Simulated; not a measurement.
**Two runs on MgPd**

The cell is COD entry 1538006, as deposited and not checked against the literature; nothing was relaxed. The listed cell was then made from it by scaling, straining or moving an atom.

First run: DFT, PBE, PAW with the program's default frozen-core files, scalar-relativistic.

Command: `dft run input.yaml --threads 1 --pin off --max-ram 2048MiB --backend cpu --events-out ev --progress --plain --runs-dir out` The run took 3 s on 1 thread of Intel(R) Xeon(R) 6975P-C (Granite Rapids), on a shared host, peak memory 0.45 GiB.

```yaml
crystal:
  lattice:
    - [3.0652, 0.0, 0.0]
    - [0.0, 3.0652, 0.0]
    - [0.0, 0.0, 3.16]
  atoms:
    - { symbol: Mg, position: [0.0, 0.0, 0.0] }
    - { symbol: Pd, position: [0.5, 0.5, 0.5] }
kpoints:
  mp_grid: { grid: [12, 12, 12] }
scf:
  occupations: { method: fermi_dirac, width: 0.03 }
hamiltonian:
  xc: pbe
  pseudopotentials: { kind: paw }
output:
  forces: true
  stress: true
  eigenvalues: true
  efg: { contact_densities: true }
```

Result: converged; pressure 9.78 GPa; no gap on the k mesh; 6 SCF iterations.

Spin polarisation is left out, and whether a magnetic state lies lower isn't shown here.

The input is then changed:

```diff
@@ -11,7 +11,9 @@
 scf:
   occupations: { method: fermi_dirac, width: 0.03 }
+  eigensolver: { kind: davidson }
 hamiltonian:
   xc: pbe
   pseudopotentials: { kind: paw }
+  dispersion: d3bjatm
 output:
   forces: true
@@ -19,3 +21,5 @@
   eigenvalues: true
   efg: { contact_densities: true }
+basis:
+  precision: f64
```

Problem. Predict the outcome of the changed run.

Solution. It converged; pressure 5.13 GPa; no gap on the k mesh; 6 SCF iterations.
